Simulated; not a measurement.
# CrB2

Computed with an electronic-structure code (plane waves, PAW, 500 eV cutoff): r²SCAN, scalar-relativistic, collinear spin, Γ-centred 14×7×12 mesh, 0.05 eV Gaussian smearing; PAW files: the program's generated set soft_2.

```xyz
6
Lattice="2.9806 0.0000 0.0000 -2.9806 5.1093 0.0000 0.0000 0.0000 3.0812" Properties=species:S:1:pos:R:3 pbc="T T T"
Cr    2.9806    0.0000    0.0000
B     0.0000    1.7054    1.5406
B     1.4903    0.8493    1.5406
Cr    1.4903    2.5546    0.0000
B    -1.4903    4.2600    1.5406
B     0.0000    3.4039    1.5406
```

The chain of runs began from a cell as deposited in COD, expanded in volume.

Magnetic state: antiferromagnetic, site spin moments Cr 1.91, -1.91 μB.

The cell has space group Cmmm (read at 0.01 Å). In it the stress is -0.05, -0.04, 0.05, 0.00, 0.00, 0.00 GPa, so the shape isn't fully relaxed, and the largest force component 0.000 eV/Å. Each change below starts from this cell, without further relaxation. Stress is in GPa, positive in compression, in the order xx, yy, zz, yz, xz, xy; energies are counted from the cell above and are free energies with the smearing's entropy, which match forces and stress in a metal.

Task: What happens when atom 3 (B) is moved by 0.05 Å along z?

Result: The energy changes by 10.8 meV per cell, and the force on it along the shift is -0.432 eV/Å (−F/u = 8.63 eV/Å²). Stress: 0.00, -0.01, 0.10, -0.13, 0.00, 0.00.
| atom | Fx (eV/Å) | Fy | Fz |
| --- | --- | --- | --- |
| Cr1 | 0.000 | -0.007 | 0.183 |
| B2 | 0.000 | -0.004 | 0.091 |
| B3 | 0.000 | -0.004 | -0.432 |
| Cr4 | 0.000 | 0.010 | 0.090 |
| B5 | 0.000 | 0.005 | 0.044 |
| B6 | 0.000 | 0.000 | 0.024 |
In a harmonic crystal the energy would rise by −½F·u = ½ × 8.63 × 0.05² eV = 10.8 meV, which matches.

Task: A single strain component, atoms carried along, gave the stress 0.30, -0.10, 0.37, 0.00, -4.55, 0.00. Which component, and about how large?

Result: An engineering strain of 3 % in xz; the energy changes by 20.0 meV per cell.

The run wasn't fully tested for a lower electronic state. Site moments are of spin, integrated over atomic spheres.

Cost: 3 timed runs behind this (inputs of 6 atoms) took 69 s to 2 min of wall time each, on 4 threads of Arm Neoverse V1. Launch command: `dft run input.yaml --threads 4 --pin off --max-ram 7168MiB --backend cpu --events-out ev --progress --plain --runs-dir out`. The hosts were shared, so the times are rough. The program was a development build.
